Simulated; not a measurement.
A crystal relaxed with r2SCAN has space group R3m:H (No. 160) and a = 6.404 Å, c = 7.908 Å.

| atom | site | x | y | z |
| --- | --- | --- | --- | --- |
| Rb | 3a | 0.3333 | 0.6667 | 0.1799 |
| I | 3a | 0.3333 | 0.6667 | 0.6676 |
| Xx | 9b | 0.1445 | 0.8555 | 0.8925 |

With r2SCAN the gap is 3.23 eV and direct, at T. The HSE06 gap is direct at T: 3.98 eV. With PBE the gap is 2.89 eV and direct, at T. Meshes: r2SCAN 6×6×6, HSE06 4×4×4, PBE 6×6×6. r2SCAN's ε∞ is 3.5 along x and y, 3.0 along z.

Question: Which element is Xx?
A. S
B. O
C. Se
D. Te

Answer: B. Xx is O: a 5-atom cell of RbO3I (R3m) from a materials database. Around Rb lie 12 O at 3.09–3.40 Å; around I lie 3 O at 1.82 Å; around O lie 1 I at 1.82 Å and 4 Rb at 3.09–3.40 Å.

The values are computed, spin-unpolarised, and not measurements.

Spin-orbit coupling is left out, which matters wherever the heavy atoms make up the band edges.

The meshes of the hybrids are coarse, so their gaps aren't converged to the digits shown.

Timing: 8 timed runs behind this (inputs of 5 atoms) took 4.6 s to 1.7 min of wall time each (median 36 s), on 4 threads of Intel Xeon Platinum 8259CL (Skylake/Cascade Lake). The hosts were shared, and the program was a development build.
